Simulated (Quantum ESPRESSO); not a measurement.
# AlN (F-43m) in Quantum ESPRESSO: further runs

One crystal, AlN, is run at these levels: HLE16; tasks: single point, equation of state.

All numbers are computed with Quantum ESPRESSO 7.5; they aren't measurements. Logs are shortened: lines on timing, memory, paths and dates and some standing lists are left out, and cuts for length are marked.

## (1) The structure

The structure is cubic, space group F-43m (No. 216). The conventional cell has a = 4.368 Å, b = 4.368 Å, c = 4.368 Å, α = 90.00°, β = 90.00°, γ = 90.00°. Al (site symmetry -43m) has 4 N at 1.89 Å as nearest neighbours. Around N (site symmetry -43m) lie 4 Al at 1.89 Å.

Measurements of this composition are mostly on another form, of space group No. 186.

## (2) Single point, HLE16, 9.79 Å³/atom

File pw.in:

```
&CONTROL
  calculation = 'scf'
  prefix = 'pwscf'
  outdir = './tmp'
  pseudo_dir = './pseudo'
  tprnfor = .true.
  tstress = .true.
  disk_io = 'nowf'
/
&SYSTEM
  ibrav = 0
  nat = 2
  ntyp = 2
  ecutwfc = 84
  nbnd = 9
  input_dft = 'XC-000I-000I-545L-000I-000I-000I'
  occupations = 'smearing'
  smearing = 'fd'
  degauss = 0.00367493
/
&ELECTRONS
  conv_thr = 4d-10
  electron_maxstep = 120
  mixing_beta = 0.5
/
ATOMIC_SPECIES
Al    26.9815 Al.upf
N     14.0070 N.upf
CELL_PARAMETERS angstrom
   0.0000000000    2.1394097525    2.1394097525
   2.1394097525    0.0000000000    2.1394097525
   2.1394097525    2.1394097525    0.0000000000
ATOMIC_POSITIONS crystal
Al     0.0000000000    0.0000000000    0.0000000000
N      0.2500000000    0.2500000000    0.2500000000
K_POINTS automatic
10 10 10 0 0 0
```

Potentials or basis: PseudoDojo 0.4.1 SR PBE standard.

Launch:

```
> OMP_NUM_THREADS=1 pw.x -in pw.in > pw.out
```

pw.out:

```text
This program is part of the open-source Quantum ESPRESSO suite
     for quantum simulation of materials; please cite
         "P. Giannozzi et al., J. Phys.:Condens. Matter 21 395502 (2009);
         "P. Giannozzi et al., J. Phys.:Condens. Matter 29 465901 (2017);
         "P. Giannozzi et al., J. Chem. Phys. 152 154105 (2020);
     in publications or presentations arising from this work. More details at

     IMPORTANT: XC functional enforced from input :
     Exchange-correlation= XC-000I-000I-545L-000I-000I-000I
                           (   0   0   0 545   0   0   0)
     Any further DFT definition will be discarded
     Please, verify this is what you really want

     Message from routine setup:
     using ibrav=0 with symmetry is DISCOURAGED, use correct ibrav instead

     G-vector sticks info
     --------------------
     sticks:   dense  smooth     PW     G-vecs:    dense   smooth      PW
     Sum         757     757    241                13803    13803    2397

     Using Slab Decomposition

     bravais-lattice index     =            0
     lattice parameter (alat)  =       5.7175  a.u.
     unit-cell volume          =     132.1626 (a.u.)^3
     number of atoms/cell      =            2
     number of atomic types    =            2
     number of electrons       =         8.00
     number of Kohn-Sham states=            9
     kinetic-energy cutoff     =      84.0000  Ry
     charge density cutoff     =     336.0000  Ry
     scf convergence threshold =      4.0E-10
     mixing beta               =       0.5000
     number of iterations used =            8  plain     mixing
     Exchange-correlation= XC-000I-000I-545L-000I-000I-000I
                           (   0   0   0 545   0   0   0)

     celldm(1)=   5.717522  celldm(2)=   0.000000  celldm(3)=   0.000000
     celldm(4)=   0.000000  celldm(5)=   0.000000  celldm(6)=   0.000000

     crystal axes: (cart. coord. in units of alat)
               a(1) = (   0.000000   0.707107   0.707107 )
               a(2) = (   0.707107   0.000000   0.707107 )
               a(3) = (   0.707107   0.707107   0.000000 )

     reciprocal axes: (cart. coord. in units 2 pi/alat)
               b(1) = ( -0.707107  0.707107  0.707107 )
               b(2) = (  0.707107 -0.707107  0.707107 )
               b(3) = (  0.707107  0.707107 -0.707107 )

     PseudoPot. # 1 for Al read from file:
     Al.upf
     Pseudo is Norm-conserving + core correction, Zval =  3.0
     Generated using ONCVPSP code by D. R. Hamann
     Using radial grid of 1876 points,  6 beta functions with:
                l(1) =   0
                l(2) =   0
                l(3) =   1
                l(4) =   1
                l(5) =   2
                l(6) =   2

     PseudoPot. # 2 for N  read from file:
     N.upf
     Pseudo is Norm-conserving + core correction, Zval =  5.0
     Generated using ONCVPSP code by D. R. Hamann
     Using radial grid of 1058 points,  4 beta functions with:
                l(1) =   0
                l(2) =   0
                l(3) =   1
                l(4) =   1

     atomic species   valence    mass     pseudopotential
     Al                3.00    26.98150     Al( 1.00)
     N                 5.00    14.00700     N ( 1.00)

     24 Sym. Ops. (no inversion) found

   Cartesian axes

     site n.     atom                  positions (alat units)
         1        Al     tau(   1) = (   0.0000000   0.0000000   0.0000000  )
         2        N      tau(   2) = (   0.3535534   0.3535534   0.3535534  )

     number of k points=    47  Fermi-Dirac smearing, width (Ry)=  0.0037
                       cart. coord. in units 2pi/alat
        k(    1) = (   0.0000000   0.0000000   0.0000000), wk =   0.0020000
        k(    2) = (   0.0707107   0.0707107  -0.0707107), wk =   0.0160000
        k(    3) = (   0.1414214   0.1414214  -0.1414214), wk =   0.0160000
        k(    4) = (   0.2121320   0.2121320  -0.2121320), wk =   0.0160000
        k(    5) = (   0.2828427   0.2828427  -0.2828427), wk =   0.0160000
        k(    6) = (  -0.3535534  -0.3535534   0.3535534), wk =   0.0080000
[... 39 lines left out ...]
        k(   46) = (  -0.0707107  -0.3535534   0.6363961), wk =   0.0480000
        k(   47) = (  -0.7071068   0.2828427   0.0000000), wk =   0.0240000

     Dense  grid:    13803 G-vectors     FFT dimensions: (  36,  36,  36)

     WARNING: libxc functional with ID  545 depends
      on external parameters: check the user_guide of
      QE if you need to modify them or to check their
      default values.

     Initial potential from superposition of free atoms

     starting charge       7.9975, renormalised to       8.0000
     Starting wfcs are    8 randomized atomic wfcs +    1 random wfcs

     Self-consistent Calculation

     iteration #  1     ecut=    84.00 Ry     beta= 0.50
     Davidson diagonalization with overlap
     ethr =  1.00E-02,  avg # of iterations =  5.8

     total energy              =     -27.10418272 Ry
     estimated scf accuracy    <       1.08899792 Ry

     iteration #  2     ecut=    84.00 Ry     beta= 0.50
     Davidson diagonalization with overlap
     ethr =  1.00E-02,  avg # of iterations =  2.0

     total energy              =     -27.36832733 Ry
     estimated scf accuracy    <       0.06423467 Ry

     iteration #  3     ecut=    84.00 Ry     beta= 0.50
     Davidson diagonalization with overlap
     ethr =  8.03E-04,  avg # of iterations =  1.3

     total energy              =     -27.38067592 Ry
     estimated scf accuracy    <       0.00554673 Ry

     iteration #  4     ecut=    84.00 Ry     beta= 0.50
     Davidson diagonalization with overlap
     ethr =  6.93E-05,  avg # of iterations =  3.1

     total energy              =     -27.38155182 Ry
     estimated scf accuracy    <       0.00163712 Ry

     iteration #  5     ecut=    84.00 Ry     beta= 0.50
     Davidson diagonalization with overlap
     ethr =  2.05E-05,  avg # of iterations =  1.6
[... 22 lines left out ...]
     total energy              =     -27.38177283 Ry
     estimated scf accuracy    <       0.00000048 Ry

     iteration #  9     ecut=    84.00 Ry     beta= 0.50
     Davidson diagonalization with overlap
     ethr =  5.97E-09,  avg # of iterations =  1.0

     total energy              =     -27.38177288 Ry
     estimated scf accuracy    <       0.00000005 Ry

     iteration # 10     ecut=    84.00 Ry     beta= 0.50
     Davidson diagonalization with overlap
     ethr =  6.04E-10,  avg # of iterations =  1.3

     total energy              =     -27.38177288 Ry
     estimated scf accuracy    <          9.4E-09 Ry

     iteration # 11     ecut=    84.00 Ry     beta= 0.50
     Davidson diagonalization with overlap
     ethr =  1.17E-10,  avg # of iterations =  2.0

     End of self-consistent calculation

          k = 0.0000 0.0000 0.0000 (  1759 PWs)   bands (ev):

   -10.3127   4.7396   4.7396   4.7396  10.2755  18.6930  18.6930  18.6930
    23.7004

          k = 0.0707 0.0707-0.0707 (  1732 PWs)   bands (ev):

   -10.1654   4.0366   4.6917   4.6917  10.8457  18.3087  18.8253  18.8253
    22.5604

          k = 0.1414 0.1414-0.1414 (  1724 PWs)   bands (ev):

    -9.7474   2.5353   4.5714   4.5714  11.9281  17.4745  18.7402  18.7402
    22.0552

          k = 0.2121 0.2121-0.2121 (  1724 PWs)   bands (ev):

    -9.1439   0.9377   4.4319   4.4319  12.8379  16.6216  18.0576  18.0576
    23.1521

          k = 0.2828 0.2828-0.2828 (  1718 PWs)   bands (ev):

    -8.5466  -0.3196   4.3256   4.3256  13.3825  15.9676  17.4466  17.4466
    24.3459

          k =-0.3536-0.3536 0.3536 (  1718 PWs)   bands (ev):

    -8.2782  -0.8170   4.2865   4.2865  13.5708  15.7044  17.2235  17.2235
    24.6663

          k = 0.1414-0.0000 0.0000 (  1731 PWs)   bands (ev):
[... 99 lines left out ...]
          k =-0.0000-0.4243 0.4243 (  1720 PWs)   bands (ev):

    -7.9707   0.5327   1.7015   3.9349  12.7053  15.8619  18.1481  19.0282
    23.6042

          k = 0.5657-0.0000 0.0000 (  1720 PWs)   bands (ev):

    -7.9900   0.4681   3.2084   3.2084   9.8310  15.0846  19.2650  21.4999
    21.4999

          k =-0.0707-0.6364 0.6364 (  1712 PWs)   bands (ev):

    -7.7229   0.2613   2.7194   3.1717   9.7872  15.1982  19.5463  21.4374
    21.6456

          k = 0.0000-0.5657 0.5657 (  1716 PWs)   bands (ev):

    -7.6387   0.4970   1.7856   3.3254  10.5302  15.8748  19.3167  20.7465
    21.4249

          k =-0.7071 0.0000 0.0000 (  1724 PWs)   bands (ev):

    -7.6443   0.0748   3.0728   3.0728   9.2526  14.8019  19.9337  21.8785
    21.8785

          k = 0.2828 0.1414 0.0000 (  1726 PWs)   bands (ev):

    -9.3973   2.1339   3.8195   4.4061  12.4581  17.0153  17.5523  19.3474
    20.2896

          k = 0.3536 0.2121-0.0707 (  1712 PWs)   bands (ev):

    -8.8396   1.0270   3.3887   4.2382  13.0124  16.1277  17.3838  18.8940
    21.3361

          k =-0.2828-0.4243 0.5657 (  1723 PWs)   bands (ev):

    -8.2999   0.0427   3.1826   4.0262  13.3317  15.2758  17.8649  18.4391
    22.8174

          k =-0.2121-0.3536 0.4950 (  1718 PWs)   bands (ev):

    -8.0628  -0.3606   3.1294   3.9290  13.4546  14.9291  18.1160  18.2940
    24.0191

          k = 0.4243 0.1414-0.0000 (  1711 PWs)   bands (ev):

    -8.6488   1.1558   3.2517   3.7436  11.8567  16.3687  17.2599  20.0184
    21.0157

          k =-0.2121-0.4950 0.6364 (  1718 PWs)   bands (ev):

    -8.1578   0.5418   2.7088   3.5068  11.9051  16.3240  17.4671  19.6833
    21.9009

          k =-0.1414-0.4243 0.5657 (  1715 PWs)   bands (ev):
[... 9 lines left out ...]
          k = 0.0000-0.2828 0.4243 (  1716 PWs)   bands (ev):

    -8.3401   0.6707   2.4908   3.9877  13.0666  15.8923  17.3591  19.0228
    22.0706

          k =-0.1414-0.5657 0.7071 (  1709 PWs)   bands (ev):

    -7.9353   0.5144   2.8368   3.0709  10.5522  15.6942  18.6474  20.6366
    21.8396

          k =-0.0707-0.4950 0.6364 (  1713 PWs)   bands (ev):

    -7.6888   0.5503   2.0046   3.0097  10.9815  16.2072  18.6949  19.8874
    22.2861

          k = 0.0000-0.4243 0.5657 (  1717 PWs)   bands (ev):

    -7.6946   0.9120   1.2291   3.2655  11.7632  16.4517  18.4967  19.2988
    22.6622

          k =-0.7071 0.1414 0.0000 (  1708 PWs)   bands (ev):

    -7.6266   0.2901   2.6883   2.7721  10.0279  15.4535  19.5858  20.6235
    22.2066

          k =-0.1414-0.4243 0.7071 (  1713 PWs)   bands (ev):

    -7.8096   0.6448   2.0007   3.0261  11.9062  16.9206  17.2792  19.4946
    22.8069

          k =-0.0707-0.3536 0.6364 (  1722 PWs)   bands (ev):

    -7.6674   0.8268   1.6152   2.7832  11.9487  16.8787  17.9392  18.9560
    23.2762

          k =-0.7071 0.2828 0.0000 (  1724 PWs)   bands (ev):

    -7.5976   0.8869   1.8385   2.3608  11.4696  16.9512  18.5925  18.5929
    23.1279

     the Fermi energy is     7.3295 ev

!    total energy              =     -27.38177288 Ry
     estimated scf accuracy    <          3.4E-11 Ry
     smearing contrib. (-TS)   =       0.00000000 Ry
     internal energy E=F+TS    =     -27.38177288 Ry

     The total energy is F=E-TS. E is the sum of the following terms:
     one-electron contribution =      -0.72345400 Ry
     hartree contribution      =       6.18511564 Ry
     xc contribution           =     -10.58917937 Ry
     ewald contribution        =     -22.25425516 Ry

     convergence has been achieved in  11 iterations

     Forces acting on atoms (cartesian axes, Ry/au):

     atom    1 type  1   force =    -0.00000000   -0.00000000   -0.00000000
     atom    2 type  2   force =     0.00000000    0.00000000    0.00000000

     Total force =     0.000000     Total SCF correction =     0.000000

     Computing stress (Cartesian axis) and pressure

          total   stress  (Ry/bohr**3)                   (kbar)     P=     -223.74
  -0.00152095   0.00000000  -0.00000000         -223.74        0.00       -0.00
   0.00000000  -0.00152095  -0.00000000            0.00     -223.74       -0.00
  -0.00000000   0.00000000  -0.00152095           -0.00        0.00     -223.74

=------------------------------------------------------------------------------=
   JOB DONE.
=------------------------------------------------------------------------------=
```

It took 14 s on 1 thread of Arm Neoverse V1, shared host; peak memory 0.05 GiB.

Results:

```yaml
Free_energy: -372.5480 eV
Pressure: -22.4 GPa
Band_gap_on_the_k_mesh: 4.51 eV, indirect (least direct gap 5.54 eV)
```

Caveat: the potentials were made for another functional, which shifts forces and pressure; the potentials were made for a functional far from this one.

## (3) Single point, HLE16, 10.00 Å³/atom

pw.in, as its differences from that of step 2:

```diff
@@ -29,5 +29,5 @@
 CELL_PARAMETERS angstrom
-   0.0000000000    2.1394097525    2.1394097525
-   2.1394097525    0.0000000000    2.1394097525
-   2.1394097525    2.1394097525    0.0000000000
+   0.0000000000    2.1544765148    2.1544765148
+   2.1544765148    0.0000000000    2.1544765148
+   2.1544765148    2.1544765148    0.0000000000
 ATOMIC_POSITIONS crystal
```

Potentials or basis: PseudoDojo 0.4.1 SR PBE standard.

Launch:

```
> OMP_NUM_THREADS=1 pw.x -in pw.in > pw.out
```

Wall time 14 s (1 thread of Arm Neoverse V1, shared host); peak memory 0.05 GiB.

The run converged. Its results:

```yaml
Free_energy: -372.4847 eV
Pressure: -26.2 GPa
Band_gap_on_the_k_mesh: 4.51 eV, indirect (least direct gap 5.35 eV)
```

Caveat: the potentials were made for another functional, which shifts forces and pressure; the potentials were made for a functional far from this one.

## (4) Single point, HLE16, 10.21 Å³/atom

pw.in, as its differences from that of step 3:

```diff
@@ -29,5 +29,5 @@
 CELL_PARAMETERS angstrom
-   0.0000000000    2.1544765148    2.1544765148
-   2.1544765148    0.0000000000    2.1544765148
-   2.1544765148    2.1544765148    0.0000000000
+   0.0000000000    2.1693354430    2.1693354430
+   2.1693354430    0.0000000000    2.1693354430
+   2.1693354430    2.1693354430    0.0000000000
 ATOMIC_POSITIONS crystal
```

Launch:

```
> OMP_NUM_THREADS=1 pw.x -in pw.in > pw.out
```

Wall time 14 s (1 thread of Arm Neoverse V1, shared host); peak memory 0.05 GiB.

Results (log left out):

* Free energy: -372.4119 eV
* Pressure: -29.7 GPa
* Band gap on the k mesh: 4.50 eV, indirect (least direct gap 5.16 eV)

Caveat: the potentials were made for another functional, which shifts forces and pressure; the potentials were made for a functional far from this one.

## (5) Single point, HLE16, 10.42 Å³/atom

pw.in, as its differences from that of step 4:

```diff
@@ -29,5 +29,5 @@
 CELL_PARAMETERS angstrom
-   0.0000000000    2.1693354430    2.1693354430
-   2.1693354430    0.0000000000    2.1693354430
-   2.1693354430    2.1693354430    0.0000000000
+   0.0000000000    2.1839935596    2.1839935596
+   2.1839935596    0.0000000000    2.1839935596
+   2.1839935596    2.1839935596    0.0000000000
 ATOMIC_POSITIONS crystal
```

Launch:

```
> OMP_NUM_THREADS=1 pw.x -in pw.in > pw.out
```

Wall time 14 s (1 thread of Arm Neoverse V1, shared host); peak memory 0.05 GiB.

Results (log left out):

| Property | Result |
| --- | --- |
| Free energy | -372.3307 eV |
| Pressure | -32.7 GPa |
| Band gap on the k mesh | 4.49 eV, indirect (least direct gap 4.98 eV) |

Caveat: the potentials were made for another functional, which shifts forces and pressure; the cell as given lies far from equilibrium; the potentials were made for a functional far from this one.

## (6) Single point, HLE16, 10.63 Å³/atom

pw.in, as its differences from that of step 5:

```diff
@@ -29,5 +29,5 @@
 CELL_PARAMETERS angstrom
-   0.0000000000    2.1839935596    2.1839935596
-   2.1839935596    0.0000000000    2.1839935596
-   2.1839935596    2.1839935596    0.0000000000
+   0.0000000000    2.1984575146    2.1984575146
+   2.1984575146    0.0000000000    2.1984575146
+   2.1984575146    2.1984575146    0.0000000000
 ATOMIC_POSITIONS crystal
```

Potentials or basis: PseudoDojo 0.4.1 SR PBE standard.

Launch:

```
> OMP_NUM_THREADS=1 pw.x -in pw.in > pw.out
```

Run time: 15 s. Hardware: 1 thread of Arm Neoverse V1, shared host; peak memory 0.05 GiB.

It converged, with:

- Free energy: -372.2420 eV
- Pressure: -35.5 GPa
- Band gap on the k mesh: 4.48 eV, indirect (least direct gap 4.81 eV)

Caveat: the potentials were made for another functional, which shifts forces and pressure; the cell as given lies far from equilibrium; the potentials were made for a functional far from this one.

## (7) Single point, HLE16, 10.83 Å³/atom

pw.in, as its differences from that of step 6:

```diff
@@ -29,5 +29,5 @@
 CELL_PARAMETERS angstrom
-   0.0000000000    2.1984575146    2.1984575146
-   2.1984575146    0.0000000000    2.1984575146
-   2.1984575146    2.1984575146    0.0000000000
+   0.0000000000    2.2127336128    2.2127336128
+   2.2127336128    0.0000000000    2.2127336128
+   2.2127336128    2.2127336128    0.0000000000
 ATOMIC_POSITIONS crystal
```

Launch:

```
> OMP_NUM_THREADS=1 pw.x -in pw.in > pw.out
```

It took 16 s on 1 thread of Arm Neoverse V1, shared host; peak memory 0.05 GiB.

It converged, with:

* Free energy: -372.1466 eV
* Pressure: -37.9 GPa
* Band gap on the k mesh: 4.47 eV, indirect (least direct gap 4.65 eV)

Caveat: the potentials were made for another functional, which shifts forces and pressure; the cell as given lies far from equilibrium; the potentials were made for a functional far from this one.

## (8) Single point, HLE16, 11.04 Å³/atom

pw.in, as its differences from that of step 7:

```diff
@@ -29,5 +29,5 @@
 CELL_PARAMETERS angstrom
-   0.0000000000    2.2127336128    2.2127336128
-   2.2127336128    0.0000000000    2.2127336128
-   2.2127336128    2.2127336128    0.0000000000
+   0.0000000000    2.2268278375    2.2268278375
+   2.2268278375    0.0000000000    2.2268278375
+   2.2268278375    2.2268278375    0.0000000000
 ATOMIC_POSITIONS crystal
```

Launch:

```
> OMP_NUM_THREADS=1 pw.x -in pw.in > pw.out
```

It took 18 s on 1 thread of Arm Neoverse V1, shared host; peak memory 0.05 GiB.

Results (log left out):

| Quantity | Value |
| --- | --- |
| Free energy | -372.0453 eV |
| Pressure | -40.0 GPa |
| Band gap on the k mesh | 4.46 eV, indirect (least direct gap 4.48 eV) |

Caveat: the potentials were made for another functional, which shifts forces and pressure; the cell as given lies far from equilibrium; the potentials were made for a functional far from this one.

## (9) Equation of state, HLE16

Potentials or basis: PseudoDojo 0.4.1 SR PBE standard.

This step only gathers the single runs of the series.

Results:

```yaml
Equilibrium_volume: "8.91 Å³/atom (rough: see the caveat)"
Bulk_modulus: 286 GPa (rough)
```

Energy against volume, from the lowest point:
| volume (Å³/atom) | energy (meV/atom) |
| --- | --- |
| 9.792 | 0.00 |
| 10.001 | 31.64 |
| 10.209 | 68.02 |
| 10.417 | 108.63 |
| 10.626 | 152.99 |
| 10.834 | 200.69 |
| 11.042 | 251.36 |

Caveat: the potentials were made for another functional, which shifts forces and pressure; the potentials were made for a functional far from this one; the minimum lies near or beyond the end of the volumes run.
